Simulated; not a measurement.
MgS (Niningerite):

```
S Mg
1.0
     0.00000    2.60165    2.60165
     2.60165    0.00000    2.60165
     2.60165    2.60165    0.00000
S Mg
1 1
Cartesian
  2.6016 2.6016 2.6016
  0.0000 0.0000 0.0000
```

Base run:

* Program: an electronic-structure code
* Functional: LDA
* Potentials or basis: all-electron LAPW, scalar-relativistic
* Cutoff: 184 eV (chosen from the basis error)
* Basis error allowed: 0.001 eV/atom
* k mesh: 9 × 9 × 9
* Occupations: fermi-dirac, width 0.05 eV
* Spin: no spin polarisation

Its results: band gap on the k mesh 2.69 eV, indirect (least direct gap 3.48 eV); pressure -3.3 GPa.

Problem. After a change of settings the same cell gave: band gap on the k mesh 3.59 eV, indirect (least direct gap 4.64 eV); pressure 0.0 GPa. Which change was it?
A. functional from LDA to PBE
B. functional from LDA to PBEsol
C. functional from LDA to r2SCAN

Solution. C.

r2SCAN gives the wider gap, since meta-GGAs in the generalised Kohn-Sham scheme recover part of the derivative discontinuity.

Caveats: the mesh misses the band edges, which the band path finds closer together.

Wall-clock times with 2 atoms in the input: PBEsol band structure, 4.2 s; LDA band structure, 4.2 s; r2SCAN band structure, 5.3 s; PBE single point, 6.9 s. They ran on one thread of AMD EPYC 7R43 (Zen 3). Each time covers all that its run computed. The hosts were shared with other jobs. The program was a development build.
